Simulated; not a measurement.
input.yaml

```yaml
crystal:
  lattice:
    - [0.0, 3.393, 3.393]
    - [3.393, 0.0, 3.393]
    - [3.393, 3.393, 0.0]
  atoms:
    - { symbol: Li, position: [0.0, 0.0, 0.0] }
    - { symbol: Li, position: [0.25, 0.25, 0.25] }
    - { symbol: In, position: [0.5, 0.5, 0.5] }
    - { symbol: In, position: [0.75, 0.75, 0.75] }
basis:
  ecutwfc: 420
kpoints:
  mp_grid: { grid: [12, 12, 12] }
hamiltonian:
  xc: pbe
scf:
  occupations: { method: gaussian, width: 0.1 }
output:
  forces: true
  stress: true
  eigenvalues: true
relax:
  adjacent_minimum: "off"
  f_tol: 0.005
  max_steps: 80
  cell: { stress_tol: 0.05 }
```

Command:
```bash
dft run input.yaml --threads 1 --pin off --max-ram 2560MiB --backend cpu --events-out ev --progress --plain --runs-dir out
```

The calculation used an electronic-structure code, DFT PBE, scalar-relativistic, plane waves, PAW.

Abridged output (iterations and final results):

```
SCF iter   1: F=—  HF=-11606.134535 eV  |F-HF|=—  |Δ(HF+E_count)|=         —  Δρ=1.80e-3  dr2=4.09e-3  ethr=1.77e-3  ⟨swp⟩=5.4  Hψ=6757  notcnv=0
SCF iter   2: F=—  HF=-11606.132026 eV  |F-HF|=—  |Δ(HF+E_count)|=   2.51e-3  Δρ=1.45e-3  dr2=2.88e-3  ethr=1.28e-5  ⟨swp⟩=2.0  Hψ=2761  notcnv=0
SCF iter   3: F=—  HF=-11606.131695 eV  |F-HF|=—  |Δ(HF+E_count)|=   3.32e-4  Δρ=5.76e-4  dr2=6.10e-4  ethr=9.00e-6  ⟨swp⟩=2.0  Hψ=1657  notcnv=0
SCF iter   4: F=—  HF=-11606.131506 eV  |F-HF|=—  |Δ(HF+E_count)|=   1.89e-4  Δρ=2.80e-4  dr2=4.63e-5  ethr=1.91e-6  ⟨swp⟩=2.0  Hψ=1721  notcnv=0
SCF iter   5: F=—  HF=-11606.131495 eV  |F-HF|=—  |Δ(HF+E_count)|=   1.09e-5  Δρ=4.22e-5  dr2=1.34e-6  ethr=1.45e-7  ⟨swp⟩=2.1  Hψ=2372  notcnv=0
SCF iter   6: F=—  HF=-11606.131495 eV  |F-HF|=—  |Δ(HF+E_count)|=   7.73e-8  Δρ=1.36e-5  dr2=1.18e-7  ethr=4.19e-9  ⟨swp⟩=2.4  Hψ=2169  notcnv=0
SCF iter   7: F=-11606.131495 eV  HF=-11606.131495 eV  |F-HF|=3.07e-10  |Δ(HF+E_count)|=   1.20e-8  Δρ=1.56e-6  dr2=1.84e-9  ethr=3.13e-10  ⟨swp⟩=4.4  Hψ=4746  notcnv=0
SCF 1 converged in 7 iterations: F = -11606.131495 eV  dr2 = 1.84e-9
relax step   1: F+E_penalty+E_count = -11606.13149470 eV  Δ(F+E_penalty+E_count) = +0.000e0 eV  max|allowed force component| = 2.313e-17 eV/Å  Δτ_max = 0.0000 Å  P = +1.840 GPa  Ω = 78.123 Å³  (7 SCF iters, dr2 threshold 1.00e-7 eV, accepted)
Crystal: 4 atoms, lattice volume = 83.416 Å³
Basis set: ecut = 420 eV, 1639 PW (Γ), exchange–correlation on 72×72×72 points (8 copies of the dense FFT grid, shifted against one another)
Initial density: handed on by an earlier stage of this run
Initial wavefunctions: those handed on with the density
SCF iter   1: F=—  HF=-11606.153275 eV  |F-HF|=—  |Δ(HF+E_count)|=         —  Δρ=2.16e-3  dr2=7.66e-3  ethr=2.13e-5  ⟨swp⟩=1.5  Hψ=8281  notcnv=0
SCF iter   2: F=—  HF=-11606.151216 eV  |F-HF|=—  |Δ(HF+E_count)|=   2.06e-3  Δρ=1.42e-3  dr2=2.93e-3  ethr=2.13e-5  ⟨swp⟩=1.6  Hψ=2054  notcnv=0
SCF iter   3: F=—  HF=-11606.150250 eV  |F-HF|=—  |Δ(HF+E_count)|=   9.66e-4  Δρ=2.35e-4  dr2=1.09e-4  ethr=9.17e-6  ⟨swp⟩=2.0  Hψ=1730  notcnv=0
SCF iter   4: F=—  HF=-11606.150223 eV  |F-HF|=—  |Δ(HF+E_count)|=   2.67e-5  Δρ=5.72e-5  dr2=3.40e-6  ethr=3.40e-7  ⟨swp⟩=2.6  Hψ=2424  notcnv=0
SCF iter   5: F=-11606.150223 eV  HF=-11606.150223 eV  |F-HF|=7.58e-8  |Δ(HF+E_count)|=   6.71e-7  Δρ=1.65e-5  dr2=3.57e-7  ethr=1.25e-9  ⟨swp⟩=6.1  Hψ=6737  notcnv=0
SCF 2 converged in 5 iterations: F = -11606.150223 eV  dr2 = 3.57e-7
relax step   2: F+E_penalty+E_count = -11606.15022261 eV  Δ(F+E_penalty+E_count) = -1.873e-2 eV  max|allowed force component| = 2.790e-17 eV/Å  Δτ_max = 0.0000 Å  P = -0.502 GPa  Ω = 83.416 Å³  energy of the carried Pulay correction = -8.495e-4 eV  (5 SCF iters, dr2 threshold 4.00e-7 eV, accepted)
Crystal: 4 atoms, lattice volume = 82.222 Å³
SCF iter   1: F=—  HF=-11606.152609 eV  |F-HF|=—  |Δ(HF+E_count)|=         —  Δρ=4.65e-4  dr2=3.23e-4  ethr=8.60e-7  ⟨swp⟩=2.5  Hψ=8498  notcnv=0
SCF iter   2: F=—  HF=-11606.152524 eV  |F-HF|=—  |Δ(HF+E_count)|=   8.56e-5  Δρ=3.03e-4  dr2=1.16e-4  ethr=8.60e-7  ⟨swp⟩=2.2  Hψ=2456  notcnv=0
SCF iter   3: F=—  HF=-11606.152488 eV  |F-HF|=—  |Δ(HF+E_count)|=   3.58e-5  Δρ=5.60e-5  dr2=5.53e-6  ethr=3.62e-7  ⟨swp⟩=2.0  Hψ=1724  notcnv=0
SCF iter   4: F=-11606.152486 eV  HF=-11606.152486 eV  |F-HF|=4.80e-8  |Δ(HF+E_count)|=   1.65e-6  Δρ=1.15e-5  dr2=1.24e-7  ethr=1.25e-9  ⟨swp⟩=4.0  Hψ=6772  notcnv=0
SCF 3 converged in 4 iterations: F = -11606.152486 eV  dr2 = 1.24e-7
relax step   3: F+E_penalty+E_count = -11606.15248638 eV  Δ(F+E_penalty+E_count) = -2.264e-3 eV  max|allowed force component| = 3.238e-17 eV/Å  Δτ_max = 0.0000 Å  P = -0.050 GPa  Ω = 82.222 Å³  energy of the carried Pulay correction = -6.659e-4 eV  (4 SCF iters, dr2 threshold 4.00e-7 eV, accepted)
Crystal: 4 atoms, lattice volume = 82.092 Å³
SCF iter   1: F=—  HF=-11606.152527 eV  |F-HF|=—  |Δ(HF+E_count)|=         —  Δρ=5.26e-5  dr2=5.13e-6  ethr=1.01e-8  ⟨swp⟩=2.9  Hψ=7986  notcnv=0
SCF iter   2: F=—  HF=-11606.152527 eV  |F-HF|=—  |Δ(HF+E_count)|=   6.50e-7  Δρ=3.46e-5  dr2=1.99e-6  ethr=1.01e-8  ⟨swp⟩=2.7  Hψ=2476  notcnv=0
SCF iter   3: F=—  HF=-11606.152527 eV  |F-HF|=—  |Δ(HF+E_count)|=   6.31e-7  Δρ=7.17e-6  dr2=1.14e-7  ethr=6.22e-9  ⟨swp⟩=2.0  Hψ=1723  notcnv=0
SCF iter   4: F=-11606.152527 eV  HF=-11606.152527 eV  |F-HF|=8.48e-10  |Δ(HF+E_count)|=   3.76e-8  Δρ=1.87e-6  dr2=3.76e-9  ethr=1.97e-11  ⟨swp⟩=3.3  Hψ=6533  notcnv=0
SCF 4 converged in 4 iterations: F = -11606.152527 eV  dr2 = 3.76e-9
relax step   4: F+E_penalty+E_count = -11606.15252672 eV  Δ(F+E_penalty+E_count) = -4.034e-5 eV  max|allowed force component| = 3.578e-17 eV/Å  Δτ_max = 0.0000 Å  P = +0.002 GPa  Ω = 82.092 Å³  energy of the carried Pulay correction = -6.456e-4 eV  (4 SCF iters, dr2 threshold 6.31e-9 eV, accepted)
Initial wavefunctions: pseudopotential atomic-orbital guess (no wavefunctions were taken with the density)
SCF iter   1: F=—  HF=-11606.153069 eV  |F-HF|=—  |Δ(HF+E_count)|=         —  Δρ=1.14e-4  dr2=9.73e-7  ethr=3.84e-7  ⟨swp⟩=2.6  Hψ=9950  notcnv=0
SCF iter   2: F=—  HF=-11606.153115 eV  |F-HF|=—  |Δ(HF+E_count)|=   4.62e-5  Δρ=5.60e-5  dr2=1.98e-7  ethr=3.04e-9  ⟨swp⟩=2.1  Hψ=2561  notcnv=0
SCF iter   3: F=—  HF=-11606.153130 eV  |F-HF|=—  |Δ(HF+E_count)|=   1.49e-5  Δρ=1.20e-5  dr2=1.85e-8  ethr=6.18e-10  ⟨swp⟩=2.0  Hψ=2598  notcnv=0
SCF iter   4: F=—  HF=-11606.153131 eV  |F-HF|=—  |Δ(HF+E_count)|=   5.87e-7  Δρ=9.56e-7  dr2=3.07e-10  ethr=5.78e-11  ⟨swp⟩=3.0  Hψ=2476  notcnv=0
SCF iter   5: F=—  HF=-11606.153131 eV  |F-HF|=—  |Δ(HF+E_count)|=   4.58e-9  Δρ=2.23e-7  dr2=5.81e-11  ethr=1.00e-12  ⟨swp⟩=5.4  Hψ=5524  notcnv=0
SCF iter   6: F=-11606.153131 eV  HF=-11606.153131 eV  |F-HF|=3.64e-12  |Δ(HF+E_count)|=  1.82e-12  Δρ=6.15e-8  dr2=2.86e-12  ethr=1.00e-12  ⟨swp⟩=4.0  Hψ=4354  notcnv=0
SCF 5 converged in 6 iterations: F = -11606.153131 eV  dr2 = 2.86e-12
SCF converged after 6 iterations
Free energy (F): -11606.153131 eV
Harris-Foulkes:  -11606.153131 eV  (|F-HF|=3.64e-12)
Internal energy: -11606.148709 eV  (E = F + TS)
E sigma→0 (E₀):  -11606.150920 eV
Entropy (-TS):   -0.004422 eV (-1.106 meV/atom)
Fermi energy:    7.947518 eV
--- Per-component energies (eV) ---
  E_band       = -266.942063
  E_kinetic    = 529.165440
  E_local      = -2772.588007  (includes V_loc(G=0)·N_el)
  E_nonlocal   = 665.227172
  E_hartree    = 1083.943858
  E_xc         = -452.847659
  E_vxc        = -227.336497  (∫ρ·V_xc dr)
  E_paw        = -8349.764746  (= ΣΔE_a)
  E_vpaw       = -629.297930  (= ΣTr[D̂ρ^β])
  E_aug_tail   = 0.000071  (compensation charges beyond the density's cutoff)
  E_ewald      = -2309.284837
  E_smearing   = -0.004422  (= −TS)
--- Forces (eV/Å), atoms counted from 1 ---
  atom   1  Li     0.00000000     0.00000000     0.00000000
  atom   2  Li     0.00000000     0.00000000     0.00000000
  atom   3  In     0.00000000     0.00000000     0.00000000
  atom   4  In     0.00000000     0.00000000     0.00000000
--- Stress (GPa, compression-positive) ---
       -0.002340       0.000000       0.000000
        0.000000      -0.002340       0.000000
        0.000000       0.000000      -0.002340
  P = ⅓ Tr σ = -0.0023 GPa (-0.023 kbar)
--- Band table (eV; the first three rows and the last of 72) ---
  k-point 0: bands = ["-39.5898", "-39.5743", "-7.2014", "-7.2014", "-7.2014", "-7.1553", "-7.1553", "-6.8353", "-6.8353", "-6.8353", "-6.7837", "-6.7837", "-1.0429", "8.2980", "8.6379", "8.6379", "8.6379", "9.0236", "9.0236", "9.0236"]
  k-point 1: bands = ["-39.5896", "-39.5745", "-7.2096", "-7.2096", "-7.1999", "-7.1445", "-7.1445", "-6.8407", "-6.8407", "-6.8373", "-6.7795", "-6.7795", "-0.9834", "7.2053", "8.2862", "8.2862", "8.5438", "9.4330", "9.4330", "10.1020"]
  k-point 2: bands = ["-39.5891", "-39.5751", "-7.2225", "-7.2225", "-7.1958", "-7.1250", "-7.1250", "-6.8514", "-6.8514", "-6.8428", "-6.7717", "-6.7717", "-0.8065", "5.8987", "7.8900", "7.8900", "8.3507", "9.8065", "9.8065", "10.9835"]
  k-point 71: bands = ["-39.5820", "-39.5820", "-7.2768", "-7.2768", "-7.0679", "-7.0679", "-6.9828", "-6.9828", "-6.9280", "-6.9280", "-6.7147", "-6.7147", "1.8642", "1.8642", "4.7609", "4.7609", "9.8331", "9.8331", "11.1233", "11.1233"]
--- Relaxed structure (4 steps of the walk, 4 accepted, 1 SCFs on fresh bases) ---
  F+E_penalty+E_count = -11606.15313075 eV   max|allowed force component| = 2.891e-17 eV/Å   (the final SCF, on the basis selected at the relaxed cell)
  cell:  # Å, volume = 82.0918 Å³
    - [0.0, 3.44950322, 3.44950322]
    - [3.44950322, 0.0, 3.44950322]
    - [3.44950322, 3.44950322, 0.0]
  atoms:
    - { symbol: Li, position: [0.0, 0.0, 0.0] }
    - { symbol: Li, position: [0.24999999, 0.25000000, 0.25] }
    - { symbol: In, position: [0.49999999, 0.50000000, 0.5] }
    - { symbol: In, position: [0.75, 0.75, 0.75] }
```

The relaxation met its thresholds.

Time and hardware: a run of the PBE cell relaxation behind this (4 atoms in its input) took 35 s of wall time on one thread (processor not recorded). The program was a development build.
